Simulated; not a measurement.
# KNbO3 (P4mm): energies of magnetic orders

Aim: at the geometry relaxed with parallel moments, start KNbO3 (P4mm) in several magnetic orders and compare their energies.

Program: an electronic-structure code. Level of theory: DFT PBE, scalar-relativistic, plane waves, PAW. These are calculated values, not measurements.

### 1 The starting structure

It takes space group P4mm (No. 99, tetragonal). The conventional cell has a = 3.993 Å, b = 3.993 Å, c = 4.224 Å, α = 90.00°, β = 90.00°, γ = 90.00°. K (site symmetry 4mm) is surrounded by 12 O at 2.80 to 3.01 Å. Nb (site symmetry 4mm) has 5 O at 1.83 to 2.01 Å as nearest neighbours. O (site symmetry 4mm) has 1 Nb at 1.83 Å as nearest neighbours. O (site symmetry 2mm) has 2 Nb at 2.01 Å and 2 K at 2.80 Å as nearest neighbours.

Structure file:

```
K Nb O
1.0
     3.99256    0.00000    0.00000
     0.00000    3.99256    0.00000
     0.00000    0.00000    4.22397
K Nb O
1 1 3
Direct
  0.00000 0.00000 0.00857
  0.50000 0.50000 0.49092
  0.50000 0.50000 0.05685
  0.50000 0.00000 0.54283
  0.00000 0.50000 0.54283
```

This cell comes from an earlier session at PBE: 13.466 Å³/atom at -0.01 GPa, on a 8×8×8 mesh.

### 2 Antiferromagnetic, propagation vector (1/2, 1/2, 1/2)

The input, input.yaml:

```yaml
crystal:
  lattice:
    - [-3.992561802, 0.0, 4.2239749168]
    - [3.992561802, 0.0, 4.2239749168]
    - [0.0, 3.992561802, -4.2239749168]
  atoms:
    - { symbol: K, position: [0.0042826604, 0.0042826604, 0.0] }
    - { symbol: Nb, position: [0.245460105, 0.745460105, 0.5], spin: 1.0 }
    - { symbol: O, position: [0.0284228187, 0.5284228187, 0.5] }
    - { symbol: O, position: [0.0214172079, 0.5214172079, 0.0] }
    - { symbol: O, position: [0.5214172079, 0.5214172079, 0.5] }
    - { symbol: K, position: [0.5042826604, 0.5042826604, 0.0] }
    - { symbol: Nb, position: [0.745460105, 1.245460105, 0.5], spin: -1.0 }
    - { symbol: O, position: [0.5284228187, 1.0284228187, 0.5] }
    - { symbol: O, position: [0.5214172079, 1.0214172079, 0.0] }
    - { symbol: O, position: [1.0214172079, 1.0214172079, 0.5] }
basis:
  ecutwfc: 420
  ecutrho_ratio: 4
kpoints:
  mp_grid: { grid: [6, 6, 6] }
hamiltonian:
  xc: pbe
scf:
  occupations: { method: gaussian, width: 0.05 }
  lower_state_search: "off"
output:
  forces: true
  stress: true
  eigenvalues: true
  populations: true
magnetization:
  spin_polarized: true
```

Run with:

```console
dft run input.yaml --threads 2 --pin off --max-ram 5120MiB --backend cpu --events-out ev --progress --plain --runs-dir out
```

What it wrote, cut to the lines that bear on the results:

```text
Warning: RAYON_NUM_THREADS=2 ignored (pool sized by the plan → 2); use --threads N
[...]
Pseudopotentials: kind: paw
Pseudopotential: K, paw, valence charge 9, recommended cutoff 420 eV (normal), K.paw
Pseudopotential: Nb, paw, valence charge 13, recommended cutoff 420 eV (normal), Nb.paw
Pseudopotential: O, paw, valence charge 6, recommended cutoff 420 eV (normal), O.paw
Functional definition: PBE
[...]
Crystal: 10 atoms, lattice volume = 134.665 Å³
Basis set: ecut = 420 eV, 2639 PW (Γ), exchange–correlation on 80×80×80 points (8 copies of the dense FFT grid, shifted against one another)
Bands: 51, of which v1, the nominal top of the filled ones, is band 40 counted from 1 (39 counted from 0)
Symmetry: 8 space group operations
Space group: I4mm (ITA 107), of the structure as read, at distance tolerance 5.1e-5 Å
Magnetic group: BNS 107.232 (UNI 892), of the structure as read, at distance tolerance 5.1e-5 Å
k-points: 30 of 216 (time reversal used)
[...]
Starting moments: Σ|m| = 2 μB on 2 of 10 sites
Starting magnetic order: antiferromagnet; a translation exchanges its spin sublattices: spin-degenerate at every k-point
[...]
SCF iter   1: F=—  HF=-15597.851123 eV  |F-HF|=—  |Δ(HF+E_count)|=         —  Δρ=4.41e-2 (↑4.41e-2 ↓4.41e-2)  dr2=1.04e1  dr2_m=6.96e-1  M=0.000 μB ∫|m|=0.278 μB  β_m=0.30  ethr=3.10e-3  ⟨swp⟩=7.0  Hψ=6497  notcnv=0  defer=6
[...]
spin=Collinear: Resta preconditioning applied to the charge; magnetization (m = ρ↑ − ρ↓) channel mixes plain (no charge-response kernel on spin).
[...]
WARN: the starting moments were not kept: the SCF closed with an absolute magnetisation of 1.3e-6 μB, where they sum to 2 μB in size (2 sites). That is at most 0.1 of that sum. Measured as dr2_m measures the in/out step, that magnetisation stands 1.4e-13 eV from none, at or under the [...]
SCF converged after 15 iterations
Magnetization: 0.0000 μB (40.0000 up, 40.0000 down)
Absolute magnetization: 0.0000 μB (∫|ρ↑−ρ↓|, with the PAW one-centre terms)
Spin contamination: 0.0000 ħ² per cell (⟨S²⟩ above its minimum at these occupations)
[...]
Free energy (F): -15595.173799 eV
[...]
E sigma→0 (E₀):  -15595.173799 eV
Fermi energy:    8.691898 eV
[...]
--- Forces (eV/Å), atoms counted from 1 ---
  atom   1  K      0.00000000     0.00000000    -0.00024028
  atom   2  Nb     0.00000000     0.00000000    -0.00318777
  atom   3  O      0.00000000     0.00000000     0.00111010
  atom   4  O      0.00000000    -0.00000000     0.00115927
  atom   5  O     -0.00000000    -0.00000000     0.00115927
  atom   6  K      0.00000000     0.00000000    -0.00024028
  atom   7  Nb     0.00000000     0.00000000    -0.00318777
  atom   8  O      0.00000000     0.00000000     0.00111010
[...]
--- Stress (GPa, compression-positive) ---
       -0.005655       0.000000       0.000000
        0.000000      -0.005655       0.000000
        0.000000       0.000000      -0.010338
  P = ⅓ Tr σ = -0.0072 GPa (-0.072 kbar)
--- Band table (eV; the first three rows and the last of 60) ---
[...]
--- Löwdin populations: 10 sites ---
  site symbol       q [e]    m [muB]
     0      K      8.1953    -0.0000
     1     Nb     11.5291    -0.0000
     2      O      6.6564     0.0000
     3      O      6.7076     0.0000
     4      O      6.7076     0.0000
     5      K      8.1953    -0.0000
     6     Nb     11.5291     0.0000
     7      O      6.6564    -0.0000
     8      O      6.7076     0.0000
     9      O      6.7076     0.0000
  spilling = 0.005100 (of n_electrons = 80.000000)
```

Run time: 24 s. Hardware: 2 threads of Arm Neoverse V1, shared host; peak memory 0.54 GiB.

This gives: volume 13.466 Å³/atom, pressure -0.01 GPa, mesh gap 1.60 eV, no moment left.

In this order, neighbours among magnetic atoms: 0 of 6 parallel, 12 of 12 parallel (shell by shell, nearest first).

### 3 Antiferromagnetic, propagation vector (1/2, 1/2, 0)

The input, input.yaml:

```yaml
crystal:
  lattice:
    - [3.992561802, 3.992561802, 0.0]
    - [-3.992561802, 3.992561802, 0.0]
    - [0.0, 0.0, 4.2239749168]
  atoms:
    - { symbol: K, position: [0.0, 0.0, 0.0085653208] }
    - { symbol: Nb, position: [0.5, 0.0, 0.49092021], spin: 1.0 }
    - { symbol: O, position: [0.5, 0.0, 0.0568456374] }
    - { symbol: O, position: [0.25, -0.25, 0.5428344159] }
    - { symbol: O, position: [0.25, 0.25, 0.5428344159] }
    - { symbol: K, position: [0.5, 0.5, 0.0085653208] }
    - { symbol: Nb, position: [1.0, 0.5, 0.49092021], spin: -1.0 }
    - { symbol: O, position: [1.0, 0.5, 0.0568456374] }
    - { symbol: O, position: [0.75, 0.25, 0.5428344159] }
    - { symbol: O, position: [0.75, 0.75, 0.5428344159] }
basis:
  ecutwfc: 420
  ecutrho_ratio: 4
kpoints:
  mp_grid: { grid: [4, 4, 6] }
hamiltonian:
  xc: pbe
scf:
  occupations: { method: gaussian, width: 0.05 }
  lower_state_search: "off"
output:
  forces: true
  stress: true
  eigenvalues: true
  populations: true
magnetization:
  spin_polarized: true
```

Run with:

```console
dft run input.yaml --threads 2 --pin off --max-ram 5120MiB --backend cpu --events-out ev --progress --plain --runs-dir out
```

What it wrote, cut to the lines that bear on the results:

```text
Warning: RAYON_NUM_THREADS=2 ignored (pool sized by the plan → 2); use --threads N
[...]
[... 5 set-up lines as earlier in the session ...]
[...]
Crystal: 10 atoms, lattice volume = 134.665 Å³
Basis set: ecut = 420 eV, 2587 PW (Γ), exchange–correlation on 80×80×60 points (8 copies of the dense FFT grid, shifted against one another)
Bands: 51, of which v1, the nominal top of the filled ones, is band 40 counted from 1 (39 counted from 0)
[... 1 set-up line as earlier in the session ...]
Space group: P4mm (ITA 99), of the structure as read, at distance tolerance 5.1e-5 Å
Magnetic group: BNS 99.169 (UNI 829), of the structure as read, at distance tolerance 5.1e-5 Å
k-points: 24 of 96 (time reversal used)
[...]
Starting moments: Σ|m| = 2 μB on 2 of 10 sites
[...]
WARN: the starting moments were not kept: the SCF closed with an absolute magnetisation of 1.1e-6 μB, where they sum to 2 μB in size (2 sites). That is at most 0.1 of that sum. Measured as dr2_m measures the in/out step, that magnetisation stands 1.0e-13 eV from none, at or under the [...]
  atom   1  K     -0.00000000     0.00000000    -0.00045031
  atom   2  Nb    -0.00000000    -0.00000000    -0.00421063
  atom   3  O      0.00000000     0.00000000     0.00230622
  atom   4  O     -0.00000000    -0.00000000     0.00117754
  atom   5  O     -0.00000000     0.00000000     0.00117754
  atom   6  K     -0.00000000     0.00000000    -0.00045031
  atom   7  Nb    -0.00000000    -0.00000000    -0.00421063
  atom   8  O      0.00000000     0.00000000     0.00230622
[...]
--- Stress (GPa, compression-positive) ---
       -0.001403      -0.000000      -0.000000
       -0.000000      -0.001403      -0.000000
       -0.000000      -0.000000      -0.009997
  P = ⅓ Tr σ = -0.0043 GPa (-0.043 kbar)
--- Band table (eV; the first three rows and the last of 48) ---
[...]
--- Löwdin populations: 10 sites ---
  site symbol       q [e]    m [muB]
     0      K      8.1951    -0.0000
     1     Nb     11.5287    -0.0000
     2      O      6.6565     0.0000
     3      O      6.7078     0.0000
     4      O      6.7078     0.0000
     5      K      8.1951    -0.0000
     6     Nb     11.5287     0.0000
     7      O      6.6565    -0.0000
     8      O      6.7078     0.0000
     9      O      6.7078     0.0000
  spilling = 0.005105 (of n_electrons = 80.000000)
```

Run time: 20 s. Hardware: 2 threads of Arm Neoverse V1, shared host; peak memory 0.49 GiB.

In short: volume 13.466 Å³/atom, pressure 0.00 GPa, mesh gap 1.59 eV, no moment left.

In this order, neighbours among magnetic atoms: 2 of 6 parallel, 4 of 12 parallel (shell by shell, nearest first).

### 4 No spin polarisation

The input, input.yaml:

```yaml
crystal:
  lattice:
    - [3.992561802, 0.0, 0.0]
    - [0.0, 3.992561802, 0.0]
    - [0.0, 0.0, 4.2239749168]
  atoms:
    - { symbol: K, position: [0.0, 0.0, 0.0085653208] }
    - { symbol: Nb, position: [0.5, 0.5, 0.49092021] }
    - { symbol: O, position: [0.5, 0.5, 0.0568456374] }
    - { symbol: O, position: [0.5, 0.0, 0.5428344159] }
    - { symbol: O, position: [0.0, 0.5, 0.5428344159] }
basis:
  ecutwfc: 420
  ecutrho_ratio: 4
kpoints:
  mp_grid: { grid: [8, 8, 8] }
hamiltonian:
  xc: pbe
scf:
  occupations: { method: gaussian, width: 0.05 }
output:
  forces: true
  stress: true
  eigenvalues: true
```

Run with:

```console
dft run input.yaml --threads 2 --pin off --max-ram 5120MiB --backend cpu --events-out ev --progress --plain --runs-dir out
```

What it wrote:

```text
Warning: RAYON_NUM_THREADS=2 ignored (pool sized by the plan → 2); use --threads N
Engine: dft, aarch64-unknown-linux-gnu
[... 5 set-up lines as earlier in the session ...]
  parameter kappa = 0.804
  parameter beta = 0.06672455060314922
  exchange = pbe_x(kappa = kappa, mu = beta*pi^2/3)
  correlation = pbe_c(beta = beta)
Crystal: 5 atoms, lattice volume = 67.332 Å³
Basis set: ecut = 420 eV, 1303 PW (Γ), exchange–correlation on 54×54×60 points (8 copies of the dense FFT grid, shifted against one another)
Bands: 25, of which v1, the nominal top of the filled ones, is band 20 counted from 1 (19 counted from 0)
[... 1 set-up line as earlier in the session ...]
Space group: P4mm (ITA 99), of the structure as read, at distance tolerance 4.1e-5 Å
k-points: 75 of 512 (time reversal used)
Non-local potential: K, projectors of the file, l = 0: 3, l = 1: 2, l = 2: 2
Non-local potential: Nb, projectors of the file, l = 0: 3, l = 1: 2, l = 2: 2, l = 3: 1
Non-local potential: O, projectors of the file, l = 0: 2, l = 1: 2, l = 2: 1
PAW form: soft (Blöchl's): semilocal exchange-correlation on the pseudo side does not see the compensation charge
PAW one-centre angular grid: K, 110 points (default); XC on 64 Gauss nodes
PAW one-centre angular grid: Nb, 590 points (default); XC on 64 Gauss nodes
PAW one-centre angular grid: O, 110 points (default); XC on 64 Gauss nodes
Initial density: superposition of atomic densities (neutral atoms: chi_scale 0, normalization atom), corrected by the library's trained network
Initial wavefunctions: pseudopotential atomic-orbital guess
Functional: x = pbe(κ = 0.804, μ = 0.2195149727645171), c = pbe(β = 0.06672455060314922)
SCF iter   1: F=—  HF=-7797.585870 eV  |F-HF|=—  |Δ(HF+E_count)|=         —  Δρ=1.68e-3  dr2=1.33e-3  ethr=1.77e-3  ⟨swp⟩=6.2  Hψ=9178  notcnv=0
preconditioner: auto → Resta (q_TF=auto, 2.501 Å⁻¹)  ε∞=5.1  [insulator: Δε(μ)=1.570 eV  Ē_g=12.266 eV  σ=0.050 eV  W_gap=1.00  n_scr=18 (ndim 8)  ℏωp=24.8 eV  f_vac=0.020  D(μ)=0.00/eV (n_scr^D=0)  ε∞_Penn≈5.1]
SCF iter   2: F=—  HF=-7797.586398 eV  |F-HF|=—  |Δ(HF+E_count)|=   5.28e-4  Δρ=8.58e-4  dr2=2.91e-4  ethr=3.33e-6  ⟨swp⟩=2.1  Hψ=3352  notcnv=0
SCF iter   3: F=—  HF=-7797.586475 eV  |F-HF|=—  |Δ(HF+E_count)|=   7.66e-5  Δρ=4.30e-4  dr2=5.27e-5  ethr=7.28e-7  ⟨swp⟩=2.1  Hψ=2488  notcnv=0
automatic band count: iteration 3 solves 24 bands in place of 25: the levels show a gap, and the empty bands left out lie too high to hold charge; the band table lists the bands solved (type scf.n_extra_bands for more)
SCF iter   4: F=—  HF=-7797.586891 eV  |F-HF|=—  |Δ(HF+E_count)|=   4.16e-4  Δρ=1.41e-4  dr2=9.67e-6  ethr=1.32e-7  ⟨swp⟩=3.0  Hψ=3596  notcnv=0
SCF iter   5: F=—  HF=-7797.586896 eV  |F-HF|=—  |Δ(HF+E_count)|=   5.69e-6  Δρ=5.34e-5  dr2=1.60e-6  ethr=2.42e-8  ⟨swp⟩=2.1  Hψ=2618  notcnv=0
SCF iter   6: F=—  HF=-7797.586896 eV  |F-HF|=—  |Δ(HF+E_count)|=   3.42e-8  Δρ=1.41e-5  dr2=1.50e-7  ethr=4.00e-9  ⟨swp⟩=2.0  Hψ=2682  notcnv=0
SCF iter   7: F=-7797.586896 eV  HF=-7797.586896 eV  |F-HF|=4.53e-9  |Δ(HF+E_count)|=   5.44e-8  Δρ=3.80e-6  dr2=1.27e-8  ethr=2.50e-10  ⟨swp⟩=4.0  Hψ=5964  notcnv=0
SCF 1 converged in 7 iterations: F = -7797.586896 eV  dr2 = 1.27e-8
SCF converged after 7 iterations
Free energy (F): -7797.586896 eV
Harris-Foulkes:  -7797.586896 eV  (|F-HF|=4.53e-9)
Internal energy: -7797.586896 eV  (E = F + TS)
E sigma→0 (E₀):  -7797.586896 eV
Fermi energy:    8.692052 eV
--- Per-component energies (eV) ---
  E_band       = -246.753672
  E_kinetic    = 1173.361339
  E_local      = -2471.154838  (includes V_loc(G=0)·N_el)
  E_nonlocal   = 270.811562
  E_hartree    = 841.406437
  E_xc         = -533.219961
  E_vxc        = -661.655445  (∫ρ·V_xc dr)
  E_paw        = -4327.352696  (= ΣΔE_a)
  E_vpaw       = -240.936574  (= ΣTr[D̂ρ^β])
  E_aug_tail   = 0.007327  (compensation charges beyond the density's cutoff)
  E_ewald      = -2751.446066
  E_smearing   = -0.000000  (= −TS)
  E_closure    = -0.000000  (closes the sum)
  Σ components = -7797.586896   (vs F -7797.586896, Δ=0.00e0)
--- Forces (eV/Å), atoms counted from 1 ---
  atom   1  K      0.00000000     0.00000000    -0.00021211
  atom   2  Nb     0.00000000     0.00000000    -0.00309504
  atom   3  O      0.00000000     0.00000000     0.00116580
  atom   4  O     -0.00000000    -0.00000000     0.00107493
  atom   5  O      0.00000000     0.00000000     0.00107493
  max |Σ_I F_I| component: 8.50e-6 eV/Å
--- Stress (GPa, compression-positive) ---
       -0.005690       0.000000       0.000000
        0.000000      -0.005690       0.000000
        0.000000       0.000000      -0.010343
  P = ⅓ Tr σ = -0.0072 GPa (-0.072 kbar)
--- Band table (eV; the first three rows and the last of 75) ---
  k-point 0: bands = ["-47.0314", "-23.2845", "-23.0870", "-23.0870", "-19.6803", "-9.2658", "-8.8432", "-8.7535", "-3.2266", "-3.1980", "-3.1980", "5.4845", "5.5672", "5.5672", "5.9570", "5.9570", "6.4426", "6.6036", "7.0110", "7.0110", "9.4897", "10.5435", "10.5435", "13.2888"]
  k-point 1: bands = ["-47.0313", "-23.2947", "-23.0867", "-23.0867", "-19.6778", "-9.2517", "-8.8413", "-8.6936", "-3.2066", "-3.1954", "-3.1954", "5.0661", "5.4467", "5.4467", "5.9565", "5.9565", "6.3409", "6.5539", "7.0223", "7.0223", "9.5008", "10.7466", "10.7466", "13.3642"]
  k-point 2: bands = ["-47.0309", "-23.3190", "-23.0858", "-23.0858", "-19.6720", "-9.2398", "-8.8367", "-8.5181", "-3.1893", "-3.1893", "-3.1579", "4.1669", "5.2078", "5.2078", "5.9323", "5.9323", "6.1337", "6.4399", "7.0399", "7.0399", "9.5279", "11.2388", "11.2388", "13.3750"]
  k-point 74: bands = ["-47.0263", "-23.3398", "-23.2116", "-23.2116", "-19.6377", "-8.1992", "-7.9513", "-7.9513", "-3.4216", "-3.4216", "-3.3670", "2.6700", "2.9874", "3.5051", "3.8945", "4.0936", "4.0936", "7.4970", "7.4970", "7.8941", "12.8422", "12.8422", "13.0106", "16.0355"]
```

Wall time 7 s (2 threads of Arm Neoverse V1, shared host); peak memory 0.42 GiB.

Result: volume 13.466 Å³/atom, pressure -0.01 GPa, mesh gap 1.60 eV.

### 5 Comparison

Orders of one name are numbered as they were run above.

| order | above the lowest (meV/atom) | largest moment (μB) | pressure (GPa) | gap on the mesh (eV) | order kept |
| --- | --- | --- | --- | --- | --- |
| ferromagnetic | 0.0 | 0.00 | 0.0 | 1.60 | no |
| antiferromagnetic, propagation vector (1/2, 1/2, 1/2) | 0.0 | 0.00 | 0.0 | 1.60 | no |
| antiferromagnetic, propagation vector (1/2, 1/2, 0) | 0.1 | 0.00 | 0.0 | 1.59 | no |
| no spin polarisation | 0.0 | 0.00 | 0.0 | 1.60 | yes |

The first row is the run of the earlier session that started with parallel moments (-1559.5174 eV/atom).

The work goes on in this order: no spin polarisation, the lowest.

(Continued in part 2 of 2.)
